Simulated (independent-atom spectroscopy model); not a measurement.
# Microprobe k-ratios of YGe₃

Material: YGe₃, density 6.168 g/cm³ (from a DFT-relaxed cell). k-ratios are calculated against notional pure-element standards by Monte Carlo with 8000 tracks; absorption is included, secondary fluorescence is not, and H to Be give no line.

Input settings:

```yaml
task: "epma"
elements: ["Y", "Ge"]
counts: [1, 3]
density: 6.168   # g/cm^3
beam_energy: 20.0   # keV
take_off_angle: 40   # deg
```

Beam 20 keV at normal incidence, take-off angle 40°.

```
 line  mass share (%)  k-ratio  k / mass fraction  escaping fraction  mean depth (nm)
 Y Lα            29.0    0.172               0.59               0.43              470
Ge Lα            71.0    0.626               0.88               0.52              480
```

Run: 0.85 s of CPU time on 1 thread of Intel(R) Xeon(R) Processor @ 2.60GHz (shared host), peak memory 0.87 GiB. The time includes the standards where they had not yet been cached.
